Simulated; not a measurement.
Input of a run:

The input input.yaml:

```yaml
crystal:
  lattice:
    - [5.19496514, 0.0, 0.0]
    - [0.0, 5.19496514, 0.0]
    - [0.0, 0.0, 5.19496514]
  atoms:
    - { symbol: Sb, position: [-0.006799, -0.003063, -0.004648] }
    - { symbol: Sr, position: [0.499452, 0.007394, 0.497471] }
    - { symbol: Sr, position: [0.488817, 0.492013, -0.007387] }
    - { symbol: Sr, position: [0.004293, 0.493898, 0.500014] }
    - { symbol: "N", position: [0.500886, 0.505405, 0.498375] }
hamiltonian:
  xc: pbe
  pseudopotentials: { kind: paw }
kpoints:
  mp_grid: { grid: [5, 5, 5] }
scf:
  occupations: { method: fermi_dirac, width: 0.05 }
output:
  forces: true
  stress: true
  eigenvalues: true
  write_density: true
  write_potential: true
  elf: true
  volumetric_format: npy
```

Potentials or basis: built-in PAW.

Command:

```console
$ dft run input.yaml --threads 2 --pin off --max-ram 5120MiB --backend cpu --events-out ev --progress --plain --runs-dir out
```

Q: What does it give for the largest force?

A: 0.392 eV/Å.

Q: What does it give for the band gap on the k mesh?

A: 0.29 eV, direct.

Forces in eV/Å, atoms in the order of the input:
```
Sb   0.065  0.049  0.017
Sr   0.086 -0.377 -0.067
Sr   0.193  0.226  0.174
Sr  -0.283  0.206 -0.093
N   -0.061 -0.104 -0.030
```

Caveat: odd divisions of the mesh miss points on the zone boundary, where band edges often lie, so the gap on the mesh can be too wide; spin-orbit coupling is left out, which moves the levels of the heavy elements. A k mesh can miss the band edges.

Cost: the PBE single point behind this (5 atoms in its input) took 17 s of wall time on 2 threads of Intel Xeon at 2.7 GHz, with a peak memory of 0.53 GiB. The host was shared, and the program was a development build.
